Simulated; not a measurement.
Level of theory: DFT PBE, scalar-relativistic, plane waves, PAW. All cells share a 420 eV cutoff and Γ-centred k meshes spaced at most about 0.3 Å⁻¹ (about 0.25 or finer for metals, 2π included). No spin polarisation.

Temperature and zero-point effects are left out.

Two forms of Ti₅Ge₃ were relaxed alike.

A.

```cif
data_structure
_symmetry_space_group_name_H-M 'I4/mcm'
_symmetry_Int_Tables_number 140
_cell_length_a 10.0587
_cell_length_b 10.0587
_cell_length_c 5.0796
_cell_angle_alpha 90.000
_cell_angle_beta 90.000
_cell_angle_gamma 90.000
_cell_volume 513.94
loop_
_atom_site_label
_atom_site_type_symbol
_atom_site_symmetry_multiplicity
_atom_site_Wyckoff_symbol
_atom_site_fract_x
_atom_site_fract_y
_atom_site_fract_z
_atom_site_occupancy
Ti1 Ti 16 k 0.92094 0.77963 0.00000 1
Ti2 Ti 4 b 0.00000 0.50000 0.75000 1
Ge1 Ge 4 a 0.00000 0.00000 0.75000 1
Ge2 Ge 8 h 0.16196 0.66196 0.00000 1
```

B.

```cif
data_structure
_symmetry_space_group_name_H-M 'I4/mcm'
_symmetry_Int_Tables_number 140
_cell_length_a 6.6839
_cell_length_b 6.6839
_cell_length_c 11.6145
_cell_angle_alpha 90.000
_cell_angle_beta 90.000
_cell_angle_gamma 90.000
_cell_volume 518.87
loop_
_atom_site_label
_atom_site_type_symbol
_atom_site_symmetry_multiplicity
_atom_site_Wyckoff_symbol
_atom_site_fract_x
_atom_site_fract_y
_atom_site_fract_z
_atom_site_occupancy
Ti1 Ti 4 c 0.50000 0.50000 0.00000 1
Ti2 Ti 16 l 0.84037 0.65963 0.34600 1
Ge1 Ge 8 h 0.36136 0.86136 0.00000 1
Ge2 Ge 4 a 0.50000 0.50000 0.25000 1
```

Problem. Which is lower in energy, and by how much?

Solution. A is lower, by 38 meV/atom. A has space group I4/mcm (No. 140), 16.1 Å³/atom and no gap on its mesh; B has space group I4/mcm (No. 140), 16.2 Å³/atom and no gap. Counting Ge atoms around Ti (those within 1.25 times the shortest such distance or 1.15 times the sum of covalent radii; a plus sign parts nearer from farther groups; a slash parts the counts of unlike sites), A has Ti 4/6 and B has Ti 5/4+2. A holds Ge–Ge chains (shortest 2.54 Å); B holds Ge–Ge pairs (shortest 2.62 Å). Both come from invented guesses. The lowest form computed isn't among them: it has space group P6_3/mcm (No. 193), 16.2 Å³/atom, is reached from a cell as deposited in COD and lies 31 meV/atom below the best shown.

Cells relaxed within their symmetry can be saddle points. Some candidate types were left out of the draw beforehand, so a known form may be missing.
